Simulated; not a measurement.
The cell is SrCu₄As₂ (started from an entry of an open crystallographic database); cell and atoms were relaxed with r2SCAN. The symmetry is R-3m (No. 166, trigonal); conventional cell a = 4.150 Å, c = 23.659 Å, 16.80 Å³ an atom. Sr has 6 As at 3.13 Å; Cu has 4 As at 2.42–2.79 Å and 6 Cu at 2.55–2.60 Å; Cu has 3 As at 2.46 Å and 3 Cu at 2.55 Å; As has 7 Cu at 2.42–2.79 Å and 3 Sr at 3.13 Å.

The questions ask for values computed with an electronic-structure code on this geometry. (Simulation; no magnetic order is allowed.)

Problem. Is there a gap with PBE, and of what kind?

Solution. With PBE the bands overlap by 1.00 eV (counted from 1, band 58 peaks at Γ and band 59 bottoms out at F): no gap.

Problem. What does PBE+SOC give for the gap (8×8×8 mesh)?

Solution. PBE+SOC gives no gap: the lowest nominally empty band dips 1.00 eV below the top of the last filled one (its bottom at F, the top at Γ–T (0.50 of the way from Γ)), so the cell is a metal or semimetal at this level.

Problem. How does the gap change from PBE to r2SCAN (8×8×8)?

Solution. With r2SCAN the bands overlap by 0.86 eV (counted from 1, band 58 peaks at Γ and band 59 bottoms out at F): no gap.

Problem. What do these levels agree on?

Solution. No level opens a gap, but no hybrid is among them, and semilocal functionals can close a real gap.

Only the levels marked +SOC include spin-orbit coupling.

Cost: 5 timed runs behind this (inputs of 7 atoms) took 16 to 66 s of wall time each (median 43 s), on 2 threads of AMD EPYC 7R13 (Zen 3), plus one NVIDIA H100 GPU for one of the runs. For example: PBE band structure, 16 s on 2 threads; r2SCAN relaxation, 63 s on 2 threads. Each time covers all that its run computed. The hosts were shared, so the times are rough. The program was a development build.
